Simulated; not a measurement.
## Varying the input for SnF4

All trials start from this input:

```yaml
crystal:
  lattice:
    - [-2.025, 2.025, 3.965]
    - [2.025, -2.025, 3.965]
    - [2.025, 2.025, -3.965]
  atoms:
    - { symbol: Sn, position: [0.0, 0.0, 0.0] }
    - { symbol: F, position: [0.237, 0.237, 0.0] }
    - { symbol: F, position: [0.763, 0.763, 0.0] }
    - { symbol: F, position: [0.5, 0.0, 0.5] }
    - { symbol: F, position: [0.0, 0.5, 0.5] }
basis:
  ecutwfc: 420
kpoints:
  mp_grid: { grid: [6, 6, 6] }
hamiltonian:
  xc: pbe
scf:
  occupations: { method: gaussian, width: 0.1 }
output:
  forces: true
  stress: true
  eigenvalues: true
```

Command:

```bash
dft run input.yaml --threads 1 --pin off --max-ram 1331MiB --backend cpu --events-out ev --progress --plain --runs-dir out
```

The run converges in 6 SCF iterations on 30 irreducible k-points: pressure 8.46 GPa, largest force 0.649 eV/Å, gap on the sampled k-points 3.56 eV.

These settings were drawn at random to show what each does; none of the numbers is a converged property of the crystal. Each trial's input is given as a difference from the reference's; energies are extrapolated to zero smearing where there is one, and pressure is positive in compression.

Trial 1:

```diff
 basis:
-  ecutwfc: 420
+  ecutwfc: 550
 kpoints:
-  mp_grid: { grid: [6, 6, 6] }
+  mp_grid: { grid: [4, 4, 4] }
 hamiltonian:
-  xc: pbe
+  xc: pbesol
 scf:
+  mixing: { ndim: 1 }
+  max_iter: 86
 output:
-  forces: true
-  stress: true
+  forces: false
+  stress: false
```

How does this run end?

The run converges in 18 SCF iterations on 13 irreducible k-points: gap on the sampled k-points 3.45 eV.

Trial 2:

```diff
 basis:
-  ecutwfc: 420
+  ecutwfc: "8 Ha"
 scf:
+  mixing:
+    algorithm: anderson
+    beta: 0.22
+    preconditioner: kerker_dos
+    globalisation: backtrack
+    q_tf: 1.1
+  initial_density: { chi_scale: 0, normalization: atom }
+  max_iter: 80
+  convergence: { dr2_threshold: "1e-6 eV" }
```

How does this run end?

The run converges in 10 SCF iterations on 30 irreducible k-points: energy 5.94 eV per atom above the reference, pressure 17.44 GPa (unreliable at so low a cutoff), largest force 2.132 eV/Å (unreliable too), gap on the sampled k-points 3.43 eV. It warns that the cutoff lies under the recommended one, 420 eV for these potentials; that the SCF threshold is loose for the forces; that the SCF threshold is loose for the stress.

Trial 3:

```diff
 basis:
-  ecutwfc: 420
+  ecutwfc: 540
 kpoints:
-  mp_grid: { grid: [6, 6, 6] }
+  mp_grid: { kspacing: 0.61 }
```

What happens?

The run converges in 6 SCF iterations on 13 irreducible k-points: energy 5.26 meV per atom below the reference, pressure 8.42 GPa, largest force 0.637 eV/Å, gap on the sampled k-points 3.56 eV.

Trial 4:

```diff
 kpoints:
-  mp_grid: { grid: [6, 6, 6] }
+  mp_grid: { grid: [4, 4, 4], shift: [0.17, 0.77, 0.94] }
 hamiltonian:
-  xc: pbe
+  xc: lda
```

How does this run end?

The run converges in 7 SCF iterations on 64 irreducible k-points: pressure -0.87 GPa, largest force 0.060 eV/Å, gap on the sampled k-points 3.44 eV. It warns that the mesh lowers the symmetry.

Trial 5:

```diff
 basis:
-  ecutwfc: 420
+  ecutwfc: 40
+  ecutrho_ratio: 8
 scf:
+  max_iter: 72
+md:
+  timestep: 2.0
+  n_steps: 3
+  ensemble: nvt_langevin
+  temperature: 300
+  initial_velocities: maxwell_boltzmann
+  seed: 24
```

What does the program give?

It warns that the cutoff lies under the recommended one, 420 eV for these potentials; that the SCF threshold is loose for the stress. The SCF settles after 9 iterations, but the program refuses the result:

```text
Error: refused after 9 iterations: one_centre_occupation = 2.53e0 (threshold 2.00e0); read on the Sn atom at site 0 (counted from 0), in its partial waves of l = 0. The loop had accepted its state. The figure is how many electrons the atom's PAW partial-wave expansion lays in one spin orbital inside its sphere …
```

Trial 6 (volume scaled):

```diff
 crystal:
   lattice:
-    - [-2.025, 2.025, 3.965]
-    - [2.025, -2.025, 3.965]
-    - [2.025, 2.025, -3.965]
+    - [-1.9189701279, 1.9189701279, 3.7573908924]
+    - [1.9189701279, -1.9189701279, 3.7573908924]
+    - [1.9189701279, 1.9189701279, -3.7573908924]
 basis:
+  ecutrho_ratio: 10
```

How does this run end?

The run converges in 7 SCF iterations on 30 irreducible k-points: energy 283 meV per atom above the reference, pressure 43.06 GPa, largest force 4.432 eV/Å, gap on the sampled k-points 5.13 eV.

Time and hardware: 7 timed runs behind this (inputs of 5 atoms; 1 unconverged or failed) lasted 5.2 to 11 s of wall time each (median 7.4 s), on one thread (processor not recorded). Among them: PBE single point (4 runs), 5.2 to 7.9 s each; PBEsol single point, 7.8 s; LDA single point, 11 s. Each time covers all that its run computed. The program was a development build.
